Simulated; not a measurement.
## TlI: projected DOS by orbital

```yaml
crystal:
  lattice:
    - [2.29100, -6.46000, 0.00000]
    - [2.29100, 6.46000, 0.00000]
    - [0.00000, 0.00000, 5.25100]
  atoms:
    - { symbol: Tl, position: [0.60800, 0.39200, 0.25000] }
    - { symbol: Tl, position: [0.39200, 0.60800, 0.75000] }
    - { symbol: I, position: [0.86670, 0.13330, 0.25000] }
    - { symbol: I, position: [0.13330, 0.86670, 0.75000] }
```

Atoms are numbered in the order listed.

The cell is COD entry 9008981, as deposited and not checked against the literature; nothing was relaxed.

No spin–orbit coupling, which matters for the heavy atoms here.

Computed with DFT, PBE, all-electron LAPW, scalar-relativistic.

Sampling and basis: a Γ-centred 7×7×6 k mesh, Fermi–Dirac smearing of 0.03 eV, basis error target 1 meV/atom, no spin polarisation.

States per eV for one atom of each kind, in 0.4 eV bins named by their centres, from the valence-band top, projected on a minimal set of Löwdin-orthogonalised atomic shells; orbitals are real harmonics on the Cartesian axes, equal curves share a column, and empty bins are left out, as is all above 8.3 eV, near the top of the computed bands.

Tl1 5d:

```
# E all dz2 dxz dyz dx2-y2 dxy
-11.6 0.17 0.02 0.09 0.00 0.05 0.01
-11.2 0.12 0.03 0.04 0.00 0.05 0.01
-10.0 24.63 4.94 4.85 4.99 4.89 4.98
-2.0 0.01 0.00 0.00 0.00 0.00 0.00
-1.6 0.01 0.00 0.00 0.00 0.00 0.00
-1.2 0.01 0.00 0.00 0.00 0.00 0.00
-0.8 0.01 0.00 0.01 0.00 0.00 0.00
```

Tl1 6p:

```
# E all pz px py
-11.6 0.36 0.13 0.12 0.11
-11.2 0.07 0.02 0.02 0.03
-10.0 0.03 0.01 0.01 0.01
-5.2 0.07 0.03 0.01 0.03
-4.8 0.08 0.05 0.02 0.02
-4.4 0.09 0.02 0.02 0.05
-4.0 0.02 0.00 0.00 0.02
-2.8 0.01 0.00 0.00 0.01
-2.4 0.30 0.10 0.10 0.09
-2.0 0.51 0.19 0.17 0.14
-1.6 0.38 0.15 0.13 0.10
-1.2 0.30 0.11 0.11 0.08
-0.8 0.21 0.04 0.06 0.11
-0.4 0.11 0.03 0.03 0.05
0.0 0.01 0.00 0.00 0.00
2.4 0.17 0.05 0.05 0.08
2.8 1.05 0.32 0.29 0.43
3.2 1.34 0.51 0.39 0.44
3.6 1.27 0.39 0.40 0.48
4.0 1.10 0.26 0.47 0.37
4.4 1.57 0.33 0.95 0.29
4.8 1.26 0.33 0.69 0.24
5.2 1.09 0.39 0.34 0.36
5.6 1.58 0.64 0.28 0.66
6.0 0.83 0.43 0.09 0.31
6.4 0.09 0.06 0.01 0.02
6.8 0.11 0.06 0.02 0.04
7.2 0.14 0.05 0.02 0.08
7.6 0.13 0.04 0.01 0.07
8.0 0.07 0.02 0.01 0.04
```

I3 5p:

```
# E all pz px py
-10.0 0.05 0.02 0.02 0.02
-5.6 0.01 0.00 0.01 0.00
-5.2 0.33 0.10 0.13 0.11
-4.8 0.29 0.15 0.06 0.08
-4.4 0.28 0.09 0.08 0.11
-4.0 0.07 0.01 0.02 0.04
-2.8 0.03 0.01 0.01 0.01
-2.4 0.77 0.22 0.29 0.27
-2.0 1.73 0.64 0.49 0.59
-1.6 1.79 0.71 0.59 0.50
-1.2 2.24 0.73 0.93 0.58
-0.8 3.35 0.90 1.04 1.41
-0.4 1.81 0.59 0.64 0.59
0.0 0.20 0.13 0.04 0.03
2.4 0.01 0.00 0.00 0.00
2.8 0.09 0.03 0.03 0.03
3.2 0.19 0.05 0.07 0.07
3.6 0.24 0.07 0.08 0.09
4.0 0.23 0.08 0.07 0.08
4.4 0.24 0.11 0.06 0.07
4.8 0.23 0.11 0.06 0.05
5.2 0.18 0.07 0.05 0.06
5.6 0.26 0.08 0.09 0.09
6.0 0.17 0.04 0.09 0.04
6.4 0.01 0.01 0.00 0.00
6.8 0.02 0.01 0.01 0.00
7.2 0.02 0.01 0.01 0.01
7.6 0.02 0.00 0.00 0.01
8.0 0.01 0.00 0.00 0.01
```

Tl1 6s:

```
# E all
-11.6 0.05
-11.2 0.01
-10.0 0.01
-5.6 0.03
-5.2 1.05
-4.8 1.10
-4.4 1.09
-4.0 0.35
-2.4 0.03
-2.0 0.06
-1.6 0.08
-1.2 0.13
-0.8 0.32
-0.4 0.42
0.0 0.06
2.8 0.03
3.2 0.03
3.6 0.03
4.0 0.02
4.4 0.02
4.8 0.01
5.2 0.01
5.6 0.02
6.0 0.01
```

I3 5s:

```
# E all
-11.6 2.95
-11.2 1.26
-10.0 0.28
-5.2 0.03
-4.8 0.04
-4.4 0.03
-4.0 0.01
-2.0 0.01
-1.6 0.01
-1.2 0.01
-0.8 0.01
-0.4 0.01
2.4 0.02
2.8 0.07
3.2 0.08
3.6 0.06
4.0 0.03
4.4 0.02
4.8 0.01
5.2 0.01
5.6 0.02
6.0 0.01
```

Time and hardware: the run behind this (4 atoms in its input) took 2.4 min on one thread (processor not recorded). The program was a development build.
